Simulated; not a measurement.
Crystal: CaPd.

```
Pd Ca
1.0
     3.50569    0.00000    0.00000
     0.00000    3.50569    0.00000
     0.00000    0.00000    3.50569
Pd Ca
1 1
Direct
  0.50000 0.50000 0.50000
  0.00000 0.00000 0.00000
```

The cell comes from a database or a generator and needn't be the stable form of this composition.

```yaml
Program: an electronic-structure code
Task: single point
Functional: PBE
Potentials_or_basis: all-electron LAPW, scalar-relativistic
Cutoff: 186 eV (chosen from the basis error)
Basis_error_allowed: 0.001 eV/atom
k_mesh: 8 × 8 × 8
Occupations: fermi-dirac, width 0.05 eV
Spin: no spin polarisation
```

On this cell: pressure 1.8 GPa; largest force zero by symmetry; band gap on the k mesh none (metal or under the smearing width).

The same run follows on a disturbed copy (atoms moved at random, drawn with an rms of 0.05 Å):

```
CELL_PARAMETERS angstrom
3.50569 0.00000 0.00000
0.00000 3.50569 0.00000
0.00000 0.00000 3.50569
ATOMIC_POSITIONS crystal
Pd 0.50538 0.51228 0.50020
Ca 0.00224 0.98638 0.01430
```

Problem. What changes?

Solution. The energy (extrapolated to zero smearing) moves by +7.1 meV/atom; pressure 2.0 GPa; largest force 0.275 eV/Å; band gap on the k mesh none (metal or under the smearing width).

Forces on the atoms (eV/Å):
```
Pd  -0.030 -0.240  0.132
Ca   0.030  0.240 -0.132
```

Stress tensor (GPa, compression positive):
```
 2.06  0.02 -0.01
 0.02  1.89 -0.11
-0.01 -0.11  2.01
```

The runs don't all hold the same shells in valence.

Of two timed runs behind this (PBE single point; inputs of 2 atoms), the shorter needed 9 s of wall time and the longer 1.9 min, on one thread of Arm Neoverse V1. Launch command: `dft run input.yaml --threads 1 --pin off --max-ram 3072MiB --backend cpu --events-out ev --progress --plain --runs-dir out`. The hosts were shared, and the program was a development build.
